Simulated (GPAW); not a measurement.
Runs of GPAW 26.7.0 on Ti. Symmetry: P6/mmm, No. 191, hexagonal system. Conventional cell: a = 4.567 Å, b = 4.567 Å, c = 2.826 Å, α = 90.00°, β = 90.00°, γ = 120.00°. Ti (site symmetry -6m2) is surrounded by 11 Ti at 2.64 to 2.99 Å. Ti (site symmetry 6/mmm) is surrounded by 14 Ti at 2.83 to 2.99 Å. This isn't the form of Ti at room conditions, which is hcp.

```tsv
task	level	cell	k mesh	optimizer	fmax	max steps	convergence	gap on the mesh (eV)	pressure (GPa)	relaxed volume (Å³/atom)
relaxation of cell and atoms	PBEsol	relaxed	5 × 5 × 7	BFGS	0.02 eV/Å	60	density=1e-05 forces=0.0001	none	-0.1	16.43
relaxation of cell and atoms	PBEsol+D4	relaxed	5 × 5 × 7	BFGS	0.02 eV/Å	60	density=1e-05 forces=0.0001	none	-0.1	(a)
single point	PBEsol	as given	7 × 7 × 9	-	-	-	-	none	-4.1	-
relaxation of cell and atoms	PBEsol+D3	relaxed	5 × 5 × 7	BFGS	0.02 eV/Å	60	density=1e-05 forces=0.0001	none	-0.1	15.78
```

Alike in all rows: potentials or basis PAW data sets generated in the run's folder for this functional, pw; no spin polarisation; cutoff (eV) 600; smearing fermi-dirac 0.05 eV.

**Question.** Estimate the missing entries.

**Answer.** (a) 16.27.

Caveats: the real-space grid changes only in steps as the cell moves (some runs); pairwise dispersion overbinds metals, which lowers pressure and volume (some runs).

A k mesh can miss the band edges.

A gap of «none» marks a metal or a gap under the smearing width.

Not every run made on this cell is shown here.

Wall times with 3 atoms in the input: PBEsol single point, 45 s; PBEsol+D4 cell relaxation, 73 s; PBEsol+D3 cell relaxation, 76 s; PBEsol cell relaxation, 76 s. They ran on one thread of Arm Neoverse V2 or Intel Xeon 6975P-C (Granite Rapids). The times give a sense of scale, and aren't a controlled comparison. The hosts were shared, so the times are rough.
